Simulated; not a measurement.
Cs2Se (Fdd2) from a database of computed structures, relaxed with r2SCAN, was run under altered settings. All numbers are computed, without spin polarisation but where a row says otherwise.

```xyz
6
Lattice="0.0000 9.7651 2.7538 5.3820 0.0000 2.7538 5.3820 9.7651 0.0000" Properties=species:S:1:pos:R:3 pbc="T T T"
Cs    3.4511    8.4961    2.4970
Cs    7.3129   11.0341    2.4970
Cs   10.0039   13.3787    3.8739
Cs    6.1421   15.9166    3.8739
Se    5.3820    9.7651    5.3405
Se    2.6910    4.8825    1.2098
```

The base run's other keys:
```yaml
kpoints:
  mp_grid: { grid: [2, 2, 2] }
hamiltonian:
  xc: hse06
scf:
  occupations: { method: fixed }
  n_extra_bands: 5
```

It takes 15 iterations with 5645 plane waves at 420 eV and 5 k points, and leaves a mean stress of +0.12 GPa. The gap over this mesh is 2.720 eV. It ran on 4 threads of Arm Neoverse N1 (shared host).

Outcomes, with energy and stress as changes against the base:
```tsv
setting	outcome	ΔF (meV/atom)	Δ mean stress (GPa)	gap on the mesh (eV)	iterations	wall time
PBE hybrid, exx coeff 0.5, unscreened	converged	–	-0.3	5.003	20	69 s
scf.occupations: gaussian 0.2	converged	0.0	0.0	2.720	15	55 s
```
A dash marks a value that wasn't obtained or can't be compared. Stress is positive in compression. The base took 54 s. The base's mesh is coarse for a hybrid, so its own values aren't converged.

- PBE hybrid, exx coeff 0.5, unscreened. That is 50 % exact exchange, at all ranges, against HSE06's 25 % screened at 0.208 1/Å. The mean stress moves by -0.3 GPa and the gap on the mesh by +2.282 eV (to 5.003). Totals of different functionals aren't comparable.

Within 1 meV an atom, 0.1 GPa and 0.005 eV of the base stay: scf.occupations: gaussian 0.2.

Spin-orbit coupling is left out.

The program warns that its thresholds are loose for a hybrid's stress.

The meshes of the hybrids are coarse, so their gaps aren't converged to the digits shown.
